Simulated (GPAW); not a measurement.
Runs of GPAW 26.7.0 on MoSe2. It takes space group P6_3/mmc (No. 194, hexagonal). The conventional cell has a = 3.288 Å, b = 3.288 Å, c = 12.900 Å, α = 90.00°, β = 90.00°, γ = 120.00°. Around Mo (site symmetry -6m2) lie 6 Se at 2.49 Å. Se (site symmetry 3m) is surrounded by 3 Mo at 2.49 Å. 

```csv
task,level,potentials or basis,spin,cell,k mesh,cutoff (eV),maxiter,band path,band points,spin axis theta (degrees),spin axis phi (degrees),other keys,mesh quality,gap on the mesh (eV),pressure (GPa),largest force (eV/Å)
band structure,vdW-DF,"GPAW PAW data sets (gpaw-data 1.2.1), pw","SOC, no magnetisation",as given,6 × 6 × 2,600,150,"GMKGALHA,LM,KH",60,54.7,45,-,coarse,(b),-,1.71
single point,PBE,"GPAW PAW data sets (gpaw-data 1.2.1), pw",off,as given,7 × 7 × 2,600,100,-,-,-,-,"several, not listed",not flagged,1.02,8.0,1.10
band structure,mBEEF,"GPAW PAW data sets (gpaw-data 1.2.1), pw","SOC, no magnetisation",as given,6 × 6 × 2,600,150,"GMKGALHA,LM,KH",60,0,0,-,coarse,0.98,4.3,0.39
band structure,LDA,"PAW data sets generated in the run's folder for this functional, pw",off,as given,6 × 6 × 2,600,150,"GMKGALHA,LM,KH",60,-,-,-,coarse,(c),0.3,(a)
single point,PBE,"GPAW PAW data sets (gpaw-data 1.2.1), pw",off,as given,6 × 6 × 2,900,100,-,-,-,-,"several, not listed",coarse,0.87,8.0,1.10
relaxation of cell and atoms,RPBE+D3(BJ),"the program's PAW data sets (release 1.2.1) made for this functional, pw",off,relaxed,6 × 6 × 2,600,150,-,-,-,-,-,coarse,0.12,0.0,-
single point,PBE,"GPAW PAW data sets (gpaw-data 1.2.1), pw",off,as given,6 × 6 × 2,1200,75,-,-,-,-,"several, not listed",coarse,0.87,8.0,1.10
```

Alike in all rows: smearing fermi-dirac 0.05 eV.

Q: Estimate the missing entries.

A: (a) 0.55; (b) 0.83; (c) 0.82.

Caveats: the cell's inner coordinates are idealised or old, which leaves forces on the atoms (some runs); this functional lacks dispersion, which binds the layers, so the pressure and a relaxed spacing across them are unreliable (some runs); spin-orbit coupling was added after a scalar SCF, so levels and gaps hold it while energy, forces, pressure and moments don't (some runs); this program's spin-orbit splittings come out too wide for heavy elements (some runs); the PAW data sets were made with another functional, which shifts forces and pressure a little (some runs); an odd mesh through Γ misses points on the zone boundary, where band edges often lie (some runs); the real-space grid changes only in steps as the cell moves (some runs).

A k mesh can miss the band edges, and rows without SOC leave out spin-orbit coupling on Mo, Se.

Wall time of the runs with 6 atoms in the input: PBE single point (3 runs), 37 s to 2 min each; vdW-DF band structure, 3.3 min; LDA band structure, 3.5 min; mBEEF band structure, 5.3 min; RPBE+D3(BJ) cell relaxation, 15 min. They ran on one thread of various Intel Xeon processors. This isn't a like-for-like benchmark. The hosts were shared with other jobs, which can slow a run.
